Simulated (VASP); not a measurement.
# CsH (Pm-3m) in VASP: a series of runs

One crystal, CsH, is run at these levels: PBE, r2SCAN; tasks: single point.

Program: VASP 6.6.1. These are calculated values, not measurements. Logs are shortened: lines on timing, memory, paths and dates and some standing lists are left out, and cuts for length are marked.

**1. The undisturbed crystal**

Symmetry: Pm-3m, No. 221, cubic system. The conventional cell has a = 3.854 Å, b = 3.854 Å, c = 3.854 Å, α = 90.00°, β = 90.00°, γ = 90.00°. Around Cs (site symmetry m-3m) lie 8 H at 3.34 Å. H (site symmetry m-3m) is surrounded by 8 Cs at 3.34 Å.

The cell comes from a database or a generator and needn't be the stable form of this composition.

**2. Single point, PBE (Cs replaced by Na, lengths x 0.830, strained and moved within the space group)**

Input file INCAR:

```
ALGO     = Normal         # electronic algorithm
EDIFF    = 1E-7           # SCF threshold, eV
ENCUT    = 520            # plane-wave cutoff, eV
GGA      = PE             # functional
ISIF     = 2              # what is computed and relaxed
ISMEAR   = 0              # smearing method
LASPH    = True           # aspherical terms in the spheres
LCHARG   = False          # write CHGCAR
LREAL    = False          # projectors in reciprocal space
LWAVE    = False          # write WAVECAR
NBANDS   = 11             # bands
NELM     = 100            # most SCF steps
PREC     = Accurate       # precision mode
SIGMA    = 0.02           # smearing width, eV
```

Input file KPOINTS:

```
k-points
0
Gamma
  10 10 10
```

Input file POSCAR:

```
NaH
1.0
    3.1373108998      0.0000000000      0.0000000000
    0.0000000000      3.1373108998      0.0000000000
    0.0000000000      0.0000000000      3.1373108998
Na H
1 1
Direct
    0.0000000000      0.0000000000      0.0000000000
    0.5000000000      0.5000000000      0.5000000000
```

Potentials or basis: VASP PAW PBE potentials, release 64 (Na_pv, H).

Launch:

```
$ cat potpaw_PBE.64/Na_pv/POTCAR potpaw_PBE.64/H/POTCAR > POTCAR
$ mpirun -np 1 vasp_std > vasp.out
```

OUTCAR:

```text
EDIFF = 1E-7
   ENCUT = 520
   GGA = PE
   ISIF = 2
   ISMEAR = 0
   LASPH = True
   LREAL = False
   NELM = 100
   PREC = Accurate

 ion  position               nearest neighbor table
   1  0.000  0.000  0.000-
   2  0.500  0.500  0.500-

  LATTYP: Found a simple cubic cell.
 ALAT       =     3.1373108998

  Lattice vectors:

 A1 = (   3.1373108998,   0.0000000000,   0.0000000000)
 A2 = (   0.0000000000,   3.1373108998,   0.0000000000)
 A3 = (   0.0000000000,   0.0000000000,   3.1373108998)

Analysis of symmetry for initial positions (statically):
=====================================================================
 Subroutine PRICEL returns:
 Original cell was already a primitive cell.

 Routine SETGRP: Setting up the symmetry group for a
 simple cubic supercell.

 Subroutine GETGRP returns: Found 48 space group operations
 (whereof 48 operations were pure point group operations)
 out of a pool of 48 trial point group operations.

The static configuration has the point symmetry O_h .

Analysis of symmetry for dynamics (positions and initial velocities):
=====================================================================
 Subroutine PRICEL returns:
 Original cell was already a primitive cell.

 Routine SETGRP: Setting up the symmetry group for a
 simple cubic supercell.

 Subroutine GETGRP returns: Found 48 space group operations
 (whereof 48 operations were pure point group operations)
 out of a pool of 48 trial point group operations.

The dynamic configuration has the point symmetry O_h .

 Subroutine INISYM returns: Found 48 space group operations
 (whereof 48 operations are pure point group operations),
 and found     1 'primitive' translations

----------------------------------------------------------------------------------------

                                     Primitive cell

  volume of cell :      30.8797

  direct lattice vectors                    reciprocal lattice vectors
     3.137310900  0.000000000  0.000000000     0.318744311  0.000000000  0.000000000
     0.000000000  3.137310900  0.000000000     0.000000000  0.318744311  0.000000000
     0.000000000  0.000000000  3.137310900     0.000000000  0.000000000  0.318744311

  length of vectors
     3.137310900  3.137310900  3.137310900     0.318744311  0.318744311  0.318744311

  position of ions in fractional coordinates (direct lattice)
     0.000000000  0.000000000  0.000000000
     0.500000000  0.500000000  0.500000000

  ion indices of the primitive-cell ions
   primitive index   ion index
                 1           1
                 2           2

----------------------------------------------------------------------------------------

 KPOINTS: k-points

Automatic generation of k-mesh.
 Grid dimensions read from file:
 generate k-points for:   10   10   10

 Generating k-lattice:

  Cartesian coordinates                     Fractional coordinates (reciprocal lattice)
     0.031874431  0.000000000  0.000000000     0.100000000  0.000000000  0.000000000
     0.000000000  0.031874431  0.000000000     0.000000000  0.100000000  0.000000000
     0.000000000  0.000000000  0.031874431     0.000000000  0.000000000  0.100000000

  Length of vectors
     0.031874431  0.031874431  0.031874431

  Shift w.r.t. Gamma in fractional coordinates (k-lattice)
     0.000000000  0.000000000  0.000000000

 Subroutine IBZKPT returns following result:
 ===========================================

 Found     56 irreducible k-points:

 Following reciprocal coordinates:
            Coordinates               Weight
  0.000000  0.000000  0.000000      1.000000
  0.100000  0.000000  0.000000      6.000000
  0.200000  0.000000  0.000000      6.000000
  0.300000  0.000000  0.000000      6.000000
  0.400000  0.000000  0.000000      6.000000
  0.500000  0.000000  0.000000      3.000000
[... 16 lines left out ...]
  0.200000  0.100000  0.100000     24.000000
  0.300000  0.100000  0.100000     24.000000
 [... further k-points ...]
   k-points           NKPTS =     56   k-points in BZ     NKDIM =     56   number of bands    NBANDS=     11
   number of dos      NEDOS =    301   number of ions     NIONS =      2
   total plane-waves  NPLWV =  13824
   dimension x,y,z NGX =    24 NGY =   24 NGZ =   24
   dimension x,y,z NGXF=    48 NGYF=   48 NGZF=   48
   ions per type =               1   1
   NGX,Y,Z   is equivalent  to a cutoff of  12.72, 12.72, 12.72 a.u.
   NGXF,Y,Z  is equivalent  to a cutoff of  25.44, 25.44, 25.44 a.u.
 SYSTEM =  unknown system
   PREC   = accura    normal or accurate (medium, high low for compatibility)
   ISTART =      0    job   : 0-new  1-cont  2-samecut
   ICHARG =      2    charge: 1-file 2-atom 10-const
   ISPIN  =      1    spin polarized calculation?
   LNONCOLLINEAR =      F non collinear calculations
   LSORBIT =      F    spin-orbit coupling
   LASPH  =      T    aspherical Exc in radial PAW
   ENCUT  =  520.0 eV  38.22 Ry    6.18 a.u.   5.83  5.83  5.83*2*pi/ulx,y,z
   NELM   =    100;   NELMIN=  2; NELMDL= -5     # of ELM steps
   EDIFF  = 0.1E-06   stopping-criterion for ELM
   LREAL  =      F    real-space projection
   EDIFFG = 0.1E-05   stopping-criterion for IOM
   NSW    =      0    number of steps for IOM
   IBRION =     -1    ionic relax: 0-MD 1-quasi-New 2-CG
   NFREE  =      0    steps in history (QN), initial steepest desc. (CG)
   ISIF   =      2    stress and relaxation
   ISYM   =      2    0-nonsym 1-usesym 2-fastsym
   POTIM  = 0.5000    time-step for ionic-motion
   TEBEG  =    0.0;   TEEND  =   0.0 temperature during run
   PSTRESS=    0.0 pullay stress
   NELECT =       8.0000    total number of electrons
   NUPDOWN=      -1.0000    fix difference up-down
   EMIN   =  10.00;   EMAX   =-10.00  energy-range for DOS
   EFERMI =   0.00;   METHOD = LEGACY
   ISMEAR =     0;   SIGMA  =   0.02  broadening in eV -4-tet -1-fermi 0-gaus
   EFERMI_NEDOS =   21; number of points for ismear=-14 and -15
   IALGO  =     38    algorithm
   IMIX   =      4    mixing-type and parameters
     AMIX     =   0.40;   BMIX     =  1.00
     AMIX_MAG =   1.60;   BMIX_MAG =  1.00
  volume/ion in A,a.u.               =      15.44       104.19
  Fermi-wavevector in a.u.,A,eV,Ry     =   1.043632  1.972178 14.819019  1.089167
  Thomas-Fermi vector in A             =   2.178349
   LORBIT       =      0    0 simple, 1 ext, 2 COOP (PROOUT), +10 PAW based schemes
   GGA     = PE    functional components
   LHFCALC =     F    Hartree Fock is set to
   AEXX    =    0.0000 exact exchange contribution
   IVDW    =     0    specifies the selected vdW correction
   LEPSILON=     F    determine dielectric tensor
   LRPA    =     F    only Hartree local field effects (RPA)
 non-spin polarized calculation
 Gauss-broadening in eV      SIGMA  =   0.02
  energy-cutoff  :      520.00
  volume of cell :       30.88
 maximum number of plane-waves:       852
 NGX is ok and might be reduce to    24
   NGX = 11   NGY = 11   NGZ = 11

 number of electron       8.0000015 magnetization

 Free energy of the ion-electron system (eV)
  ---------------------------------------------------
  ext. energy  EPLUGINS =         0.00000000
  ---------------------------------------------------
  free energy    TOTEN  =        -4.72228085 eV

  energy without entropy =       -4.72228085  energy(sigma->0) =       -4.72228085

 E-fermi :   0.6579     XC(G=0):  -7.5574

 val. band max:        0.4350616746   @ k =   0.5000   0.5000   0.5000
 cond. band min:       1.4702997295   @ k =   0.5000   0.0000   0.0000
 fundamental gap:      1.0352380549
 Fermi energy:         0.6579379391

 k-point     1 :       0.0000    0.0000    0.0000
  band No.  band energies     occupation
      1     -24.1156      2.00000
      2     -24.1156      2.00000
      3     -24.1156      2.00000
      4      -4.6653      2.00000
      5       7.7276      0.00000
      6      10.7037      0.00000
      7      10.7037      0.00000
      8      11.7529      0.00000
      9      11.7529      0.00000
     10      11.7529      0.00000
     11      23.7518      0.00000

 k-point     2 :       0.1000    0.0000    0.0000
  band No.  band energies     occupation
      1     -24.1253      2.00000
      2     -24.1148      2.00000
      3     -24.1148      2.00000
      4      -4.5291      2.00000
      5       7.1219      0.00000
      6       9.5006      0.00000
      7      10.8502      0.00000
      8      11.8682      0.00000
      9      11.8682      0.00000
     10      13.8922      0.00000
     11      22.3275      0.00000

 k-point     3 :       0.2000    0.0000    0.0000
  band No.  band energies     occupation
      1     -24.1508      2.00000
      2     -24.1126      2.00000
      3     -24.1126      2.00000
      4      -4.1323      2.00000
      5       5.3907      0.00000
      6       9.2825      0.00000
      7      11.2867      0.00000
      8      12.2100      0.00000
      9      12.2100      0.00000
     10      16.7885      0.00000
     11      20.2885      0.00000

 k-point     4 :       0.3000    0.0000    0.0000
  band No.  band energies     occupation
      1     -24.1821      2.00000
      2     -24.1098      2.00000
      3     -24.1098      2.00000
      4      -3.5210      2.00000
      5       3.5549      0.00000
      6       9.5338      0.00000
      7      11.9981      0.00000
      8      12.7587      0.00000
      9      12.7587      0.00000
     10      18.4570      0.00000
     11      18.4599      0.00000
[... 239 lines left out ...]
 k-point    22 :       0.1000    0.1000    0.1000
  band No.  band energies     occupation
      1     -24.1249      2.00000
      2     -24.1229      2.00000
      3     -24.1229      2.00000
      4      -4.2607      2.00000
      5       6.6944      0.00000
      6       8.8500      0.00000
      7       8.8500      0.00000
      8      13.2391      0.00000
      9      14.4093      0.00000
     10      14.4093      0.00000
     11      20.2635      0.00000

 k-point    23 :       0.2000    0.1000    0.1000
  band No.  band energies     occupation
      1     -24.1488      2.00000
      2     -24.1217      2.00000
      3     -24.1206      2.00000
      4      -3.8721      2.00000
      5       5.5267      0.00000
      6       8.1500      0.00000
      7       9.2580      0.00000
      8      13.6833      0.00000
      9      14.6675      0.00000
     10      17.0112      0.00000
     11      18.1202      0.00000

 k-point    24 :       0.3000    0.1000    0.1000
  band No.  band energies     occupation
      1     -24.1796      2.00000
      2     -24.1188      2.00000
      3     -24.1177      2.00000
      4      -3.2756      2.00000
      5       3.8051      0.00000
      6       8.3943      0.00000
      7       9.9352      0.00000
      8      14.0778      0.00000
      9      14.6128      0.00000
     10      16.7973      0.00000
     11      17.2457      0.00000

 [... further k-points ...]

------------------------ aborting loop because EDIFF is reached ----------------------------------------

  FORCE on cell =-STRESS in cart. coord.  units (eV):
  Direction    XX          YY          ZZ          XY          YZ          ZX
  --------------------------------------------------------------------------------------
  -------------------------------------------------------------------------------------
  Total       -0.5826511     -0.5826511     -0.5826511      0.0000000      0.0000000     -0.0000000
  in kB      -30.2305805    -30.2305805    -30.2305805      0.0000000      0.0000000     -0.0000000
  external PRESSURE =     -30.2305805 kB  Pullay stress =       0.0000000 kB

 VOLUME and BASIS-vectors are now :
 -----------------------------------------------------------------------------
  energy-cutoff  :      520.00
  volume of cell :       30.88
      direct lattice vectors                 reciprocal lattice vectors
     3.137310900  0.000000000  0.000000000     0.318744311  0.000000000  0.000000000
     0.000000000  3.137310900  0.000000000     0.000000000  0.318744311  0.000000000
     0.000000000  0.000000000  3.137310900     0.000000000  0.000000000  0.318744311

 POSITION                                       TOTAL-FORCE (eV/Angst)
 -----------------------------------------------------------------------------------
      0.00000      0.00000      0.00000         0.000000      0.000000      0.000000
      1.56866      1.56866      1.56866         0.000000      0.000000      0.000000
 -----------------------------------------------------------------------------------
    total drift:                                0.000000      0.000000      0.000000

  FREE ENERGIE OF THE ION-ELECTRON SYSTEM (eV)
  ---------------------------------------------------
  free  energy   TOTEN  =        -4.7222808515 eV

  energy  without entropy=       -4.7222808515  energy(sigma->0) =       -4.72228085
```

It took 4.4 s on 1 thread of Intel Xeon 6975P-C (Granite Rapids), shared host; peak memory 0.14 GiB.

Results:

* Free energy: -4.7223 eV
* Pressure: -3.0 GPa
* Band gap on the k mesh: 1.04 eV, indirect (least direct gap 3.94 eV)

A k mesh can miss the band edges.

**3. Single point, r2SCAN (functional r2SCAN, strained and moved within the space group)**

Input file POSCAR:

```
CsH
1.0
    3.9499145301      0.0000000000      0.0000000000
    0.0000000000      3.9499145301      0.0000000000
    0.0000000000      0.0000000000      3.9499145301
Cs H
1 1
Direct
    0.0000000000      0.0000000000      0.0000000000
    0.5000000000      0.5000000000      0.5000000000
```

Input file INCAR.step1:

```
SYSTEM = CsH
PREC = Accurate
ENCUT = 520
ISMEAR = 0
SIGMA = 0.02
LREAL = .FALSE.
LASPH = .TRUE.
NELM = 100
NBANDS = 12
GGA = PE
ALGO = Normal
EDIFF = 1E-4
LWAVE = .TRUE.
LCHARG = .FALSE.
```

Input file INCAR.step2:

```
SYSTEM = CsH
PREC = Accurate
ENCUT = 520
EDIFF = 1E-6
ISMEAR = 0
SIGMA = 0.02
LREAL = .FALSE.
LASPH = .TRUE.
NELM = 100
ALGO = Normal
ISIF = 2
LWAVE = .FALSE.
LCHARG = .TRUE.
METAGGA = R2SCAN
LMIXTAU = .TRUE.
LELF = .TRUE.
LVHAR = .TRUE.
NBANDS = 12
ISTART = 1
```

Input file KPOINTS:

```
regular mesh
0
G
  8 8 8
  0 0 0
```

Potentials or basis: VASP PAW PBE potentials, release 64 (Cs_sv, H).

Launch:

```
$ cat potpaw_PBE.64/Cs_sv/POTCAR potpaw_PBE.64/H/POTCAR > POTCAR
$ cp INCAR.step1 INCAR
$ mpirun -np 1 vasp_std > vasp.out
$ cp INCAR.step2 INCAR
$ mpirun -np 1 vasp_std > vasp.out
```

It took 37 s on 1 thread of Intel Xeon 6975P-C (Granite Rapids), shared host; peak memory 0.18 GiB.

Results (log left out):

```yaml
Free_energy: -28.9354 eV
Pressure: -1.1 GPa
Band_gap_on_the_k_mesh: 2.98 eV, indirect (least direct gap 3.19 eV)
```

Levels at points of the mesh, in eV from the valence-band top:
| k point | band 1 | band 2 | band 3 | band 4 | band 5 | band 6 | band 7 | band 8 | band 9 | band 10 |
| --- | --- | --- | --- | --- | --- | --- | --- | --- | --- | --- |
| (0.00, 0.00, 0.00) | -22.58 | -8.44 | -8.44 | -8.44 | -1.83 | 3.78 | 3.78 | 7.16 | 9.36 | 9.36 |
| (0.50, 0.00, 0.00) | -22.47 | -9.63 | -8.33 | -8.33 | -0.36 | 2.98 | 4.50 | 6.34 | 6.34 | 9.73 |
| (0.50, 0.50, 0.00) | -22.36 | -9.39 | -9.39 | -8.22 | -1.07 | 4.73 | 6.45 | 6.86 | 6.86 | 7.22 |
| (0.50, 0.50, 0.50) | -22.25 | -9.22 | -9.22 | -9.22 | 0.00 | 3.19 | 3.19 | 3.19 | 11.35 | 11.35 |

Caveat: the PAW data sets were made with another functional, which shifts forces and pressure a little; spin-orbit coupling is left out, which moves the levels of the heavy elements.
